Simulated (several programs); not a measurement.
# What each method gives for Rb₃Sb (Fm-3m)

Rb₃Sb (Fm-3m) from a database structure, relaxed with r2SCAN in the unnamed code, was computed with several methods. Space group Fm-3m (No. 225), cubic; conventional cell a = 8.836 Å, 43.11 Å³ an atom. Around Rb lie 8 Rb at 3.83 Å and 6 Sb at 4.42 Å; around Rb lie 4 Rb at 3.83 Å and 4 Sb at 3.83 Å; around Sb lie 14 Rb at 3.83–4.42 Å. Spin-unpolarised throughout; all numbers are computed.

```
Rb Sb
1.0
     0.00000    4.41793    4.41793
     4.41793    0.00000    4.41793
     4.41793    4.41793    0.00000
Rb Sb
3 1
Cartesian
  0.0000 0.0000 0.0000
  6.6269 6.6269 6.6269
  2.2090 2.2090 2.2090
  4.4179 4.4179 4.4179
```

Gaps and times are for a single point on this cell; volume and bulk modulus come from each method's own relaxation or energy curve at fixed shape. Times are rough, from shared hosts (AMD EPYC 7R43 64-Core Processor; AMD EPYC 9R45 96-Core Processor), and each method has its own mesh and cell size. A dagger marks a closed or tiny gap in a crystal that DFT finds insulating: a failure of the method or a wrong SCF state. PM6 (MOPAC), PM7 (MOPAC), GFN1-xTB (tblite), GFN2-xTB (tblite) treat a cluster of cells at its zone centre, which samples few k points: where these miss a band edge, the gap comes out too large for that reason alone. Gaps from k meshes are read at a limited set of points (mesh, symmetry points, PBE's band edges), so each method's own least gap may be somewhat smaller. xTB and the PM methods were fitted mostly to molecules, and can miss a solid's gap by electronvolts. Minimal bases can be far off for gaps. Times of the plane-wave ladder aren't listed, since it ran on unlike processors and cards. GLLB-SC's gap includes the derivative discontinuity. d marks a direct gap, i an indirect one (no mark: not told apart), a dash a value that wasn't computed or didn't pass its checks.

```csv
method,kind,gap (eV),own volume (Å³/atom),bulk modulus (GPa),atoms computed,processor time
PBEsol,semilocal,–,41.77,–,4,–
PM7 (MOPAC),semi-empirical,2.26,–,–,cluster,–
light PBE (260 eV and a coarse mesh),light plane-wave,0.44 i,–,–,4,0.58 s
GFN1-xTB (tblite),tight binding,0.00†,–,–,cluster,–
GFN2-xTB (tblite),tight binding,3.67,–,–,cluster,–
PM6 (MOPAC),semi-empirical,4.39,–,–,cluster,–
PBE,semilocal,0.53 i,44.96,11,4,–
r2SCAN,semilocal,1.05 i,43.11,13,4,–
LDA,semilocal,0.30 i,–,–,4,–
PBE/SZV (CP2K),small basis,overlap 0.02†,–,–,4,–
GLLB-SC (GPAW),model potential,2.45,–,–,4,–
PBE/single zeta (GPAW),small basis,0.28 i,–,–,4,–
PBE+SOC,semilocal,0.41 i,–,–,4,–
PBE/DZVP (CP2K),small basis,0.51 i,45.65,11,4,–
PBE0,hybrid,1.70 i,–,–,4,–
HSE06,hybrid,1.11 i,–,–,4,–
```

Against HSE06 (1.11 eV) and with closed or daggered gaps left aside, the nearest gap at the points sampled is that of r2SCAN (-0.06 eV) and the farthest that of PM6 (MOPAC) (+3.28 eV). HSE06 is only a yardstick of convenience, and nearness to it can be luck.

Volumes against r2SCAN's: PBEsol -3.1 %, PBE +4.3 %, PBE/DZVP (CP2K) +5.9 %.

Only the rows marked +SOC include spin-orbit coupling.
